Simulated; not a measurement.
Runs of the program on SnS. It takes space group Fm-3m (No. 225, cubic). The conventional cell has a = 5.800 Å, b = 5.800 Å, c = 5.800 Å, α = 90.00°, β = 90.00°, γ = 90.00°. Sn (site symmetry m-3m) has 6 S at 2.90 Å as nearest neighbours. S (site symmetry m-3m) has 6 Sn at 2.90 Å as nearest neighbours. Measurements of this composition are mostly on another form, of space group No. 62.

```csv
level,cutoff (eV),pressure (GPa)
BLYP,182,5.6
PBEsol,181,(a)
LDA,182,(b)
revPBE,181,2.6
RPBE,181,3.1
```

Alike in all rows: task band structure; potentials or basis all-electron LAPW, scalar-relativistic; no spin polarisation; cell as given; k mesh 8 × 8 × 8; smearing fermi-dirac 0.05 eV; basis error allowed 0.001 eV/atom.

Fill in the values left out.

(a) -1.8; (b) -3.4.

Runs at the PBE level aren't shown here.

Timing: 5 timed runs behind this (inputs of 2 atoms) took 9.1 to 9.6 s of wall time each (median 9.4 s), on one thread of Arm Neoverse V1. The hosts were shared, and the program was a development build.
